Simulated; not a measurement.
Structures of Sr₂ZnMoO₆: which is lowest?

Plane-wave DFT with scalar-relativistic PAW potentials, cutoff 420 eV, Γ-centred meshes chosen by cell and gap, Gaussian smearing with energies taken to zero width. Every cell was relaxed (cell and atoms) in a run of its own, within the symmetry of its start. Functional: PBE.

Relaxed structures (starts from databases or built by putting these elements on another compound's sites):
A. Fm-3m, 10 atoms in the computed cell, a = 8.007 Å; sites (symmetry × multiplicity) Sr -43m × 8, Zn m-3m × 4, Mo m-3m × 4, O 4m.m × 24; start: database
B. I4/m, 10 atoms in the computed cell, a = 5.617 Å, c = 8.096 Å; sites (symmetry × multiplicity) Sr -4.. × 4, Zn 4/m.. × 2, Mo 4/m.. × 2, O 4.. × 4 + m.. × 8; start: database

Task: Rank them by energy. Could pressure change the order?

Result:
```csv
structure,group,E − E(lowest) (meV/atom),V (Å³/atom),gap on mesh (eV)
B,I4/m,0.0,12.77,2.28
A,Fm-3m,14.5,12.83,2.14
```

B is lowest, 15 meV/atom under A. The lowest is also the densest of these, so pressure wouldn't bring one of the others in at first order. Other structures may lie lower than all of these, and vibrations aren't counted.

Of two timed runs behind this (PBE cell relaxation; inputs of 10 atoms), the shorter needed 16 s of wall time and the longer 3.8 min, on one thread of Arm Neoverse V2 or Intel Xeon Platinum 8488C (Sapphire Rapids). The hosts were shared, so the times are rough. The program was a development build.
